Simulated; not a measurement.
Computed properties of CsH (Pm-3m)

All numbers come from a PAW code. The values are computed, non-magnetic, and not measurements.

The cell is CsH (Pm-3m) from a database of computed structures; cell and atoms were relaxed with r2SCAN. Space group Pm-3m (No. 221), cubic; conventional cell a = 3.813 Å, 27.72 Å³ an atom. Cs has 8 H at 3.30 Å; H has 8 Cs at 3.30 Å.

```
Cs H
1.0
     3.81307    0.00000    0.00000
     0.00000    3.81307    0.00000
     0.00000    0.00000    3.81307
Cs H
1 1
Direct
  0.00000 0.00000 0.00000
  0.50000 0.50000 0.50000
```

On this one geometry the levels give:
```json
{"level": "LDA", "k mesh": "6×6×6", "gap (eV)": "2.31", "kind": "indirect", "edges": "R → X", "least direct gap (eV)": "2.48", "rough cost": "1.3 core-seconds"}
{"level": "PBE", "k mesh": "6×6×6", "gap (eV)": "2.68", "kind": "indirect", "edges": "R → X", "least direct gap (eV)": "2.76", "rough cost": "1.9 core-seconds"}
{"level": "PBE+SOC", "k mesh": "6×6×6", "gap (eV)": "2.69", "kind": "indirect", "edges": "R → X", "least direct gap (eV)": "2.75", "rough cost": "6 core-seconds"}
{"level": "r2SCAN", "k mesh": "6×6×6", "gap (eV)": "3.18", "kind": "direct", "edges": "R", "least direct gap (eV)": "3.18", "rough cost": "3 core-seconds"}
{"level": "r2SCANh", "k mesh": "4×4×4", "gap (eV)": "3.75", "kind": "direct", "edges": "R", "least direct gap (eV)": "3.75", "rough cost": "50 core-seconds"}
{"level": "HSE06", "k mesh": "4×4×4", "gap (eV)": "3.62", "kind": "indirect", "edges": "R → X", "least direct gap (eV)": "3.66", "rough cost": "30 core-seconds"}
{"level": "HSE06+SOC", "k mesh": "4×4×4", "gap (eV)": "3.62", "kind": "indirect", "edges": "R → X", "least direct gap (eV)": "3.65", "rough cost": "2.5 core-minutes"}
{"level": "DDH-PBE0", "k mesh": "4×4×4", "gap (eV)": "4.48", "kind": "indirect", "edges": "R → X", "least direct gap (eV)": "4.52", "rough cost": "40 core-seconds"}
{"level": "PBE0", "k mesh": "4×4×4", "gap (eV)": "4.31", "kind": "indirect", "edges": "R → X", "least direct gap (eV)": "4.35", "rough cost": "30 core-seconds"}
{"level": "Hartree-Fock", "k mesh": "4×4×4", "gap (eV)": "10.00", "kind": "direct", "edges": "R", "least direct gap (eV)": "10.00", "rough cost": "40 core-seconds"}
{"level": "G0W0@PBE (165 empty bands, 120 eV, 4×4×4)", "k mesh": "4×4×4", "gap (eV)": "4.41", "kind": "–", "edges": "R → X (mesh)", "least direct gap (eV)": "–", "rough cost": "22 core-seconds"}
{"level": "G0W0@PBE (410 empty bands, 220 eV, 4×4×4)", "k mesh": "4×4×4", "gap (eV)": "4.44", "kind": "–", "edges": "R → X (mesh)", "least direct gap (eV)": "–", "rough cost": "3 core-minutes"}
```
PBE: smearing of 0.02 eV; the others have fixed occupations.
Wave cutoffs: 420 eV, 500 eV (r2SCAN, r2SCANh).
The G0W0 gap is PBE's gap over the path plus the quasiparticle shift read on the mesh. The G0W0 figures hold for the stated bands, cutoff and mesh and aren't extrapolated.
Costs come from shared machines and give only the order; PBE's includes the band path. The runs had 2 threads of Arm Neoverse V1 (shared host).

The HSE06 gap is indirect, 3.62 eV (R to X), below the direct gap of 3.66 eV at R. Spin-orbit coupling changes the PBE gap by 0.00 eV, to 2.69 eV. Spin-orbit coupling changes the HSE06 gap by 0.00 eV, to 3.62 eV.

Taking G0W0@PBE (410 empty bands, 220 eV, 4×4×4), 4.44 eV, as the yardstick (a computed one, not at the basis limit), DDH-PBE0 comes nearest, +0.04 eV off, at about 13 times r2SCAN's cost; G0W0 itself took about 60 times r2SCAN's cost. The others: PBE0 -0.13, r2SCANh -0.69, HSE06 -0.82, r2SCAN -1.26, PBE -1.76, LDA -2.13, Hartree-Fock +5.56 eV. The yardstick's own error is a tenth of an eV or more. r2SCAN covers 53 % of the step from PBE to HSE06, while HSE06 needs about 10 times r2SCAN's cost (on a coarser mesh). For gaps to 0.1 eV, spin-orbit coupling (up to 0.01 eV here) can be left out. Direct and least gap lie within 0.04 eV at some levels, so the kind of gap isn't settled.

On the PBEsol cell (a = 3.725 Å), with PBEsol: The optical mode at Γ lies at 363 cm⁻¹ without the longitudinal term. With the long-range field the highest mode reaches 677 cm⁻¹. By the program's warning the force constants, and with them frequencies and ε⁰, aren't converged on this mesh. The electronic dielectric tensor ε∞ is 3.94 in all directions. With the ions relaxed, ε⁰ is 13.7 in all directions. Born charges, averaged over directions: Cs +1.16, H -1.16 e.

Only the levels marked +SOC include spin-orbit coupling.

The meshes of the hybrids are coarse, so their gaps aren't converged to the digits shown.
